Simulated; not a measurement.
Input and command of a calculation (plane waves; scalar-relativistic PAW potentials unless the input names others):

```yaml
crystal:
  lattice:
    - [0.0, 4.3364469973, 4.3364469973]
    - [4.3364469973, 0.0, 4.3364469973]
    - [4.3364469973, 4.3364469973, 0.0]
  atoms:
    - { symbol: Ba, position: [0.258231221, 0.241768779, 0.241768779] }
    - { symbol: Ba, position: [0.758231221, 0.741768779, 0.741768779] }
    - { symbol: Ta, position: [0.4954674299, 0.5045325701, 0.5045325701] }
    - { symbol: Bi, position: [0.000199462, -0.000199462, -0.000199462] }
    - { symbol: O, position: [0.257586512, 0.742413488, 0.742413488] }
    - { symbol: O, position: [0.7133851561, 0.7479756861, 0.2866148439] }
    - { symbol: O, position: [0.7133851561, 0.2866148439, 0.7479756861] }
    - { symbol: O, position: [0.7189473542, 0.2810526458, 0.2810526458] }
    - { symbol: O, position: [0.2520243139, 0.2866148439, 0.7479756861] }
    - { symbol: O, position: [0.2520243139, 0.7479756861, 0.2866148439] }
basis:
  ecutwfc: 420
kpoints:
  mp_grid: { grid: [6, 6, 6] }
hamiltonian:
  xc: pbe
scf:
  occupations: { method: gaussian, width: 0.05 }
  max_iter: 80
output:
  forces: true
  eigenvalues: true
  stress: true
relax:
  adjacent_minimum: "off"
  f_tol: 0.008
  max_steps: 80
  cell: { stress_tol: 0.08 }
magnetization:
  spin_polarized: 2.5
```

```bash
dft run input.yaml --threads 2 --pin off --max-ram 5120MiB --backend cpu --events-out ev --progress --plain --runs-dir out
```

Task: What will the program do with this input?

Result: The program refuses it, because of a value of the wrong type (magnetization.spin_polarized: not typed → 2.5). Without that key it is accepted.

Abridged log:
```
Error: YAML parse error: error: line 36 column 19: invalid boolean (strict mode expects true/false)
  --> <input>:36:19
   |
34 |   cell: { stress_tol: 0.08 }
35 | magnetization:
36 |   spin_polarized: 2.5
   |                   ^ invalid boolean (strict mode expects true/false)
```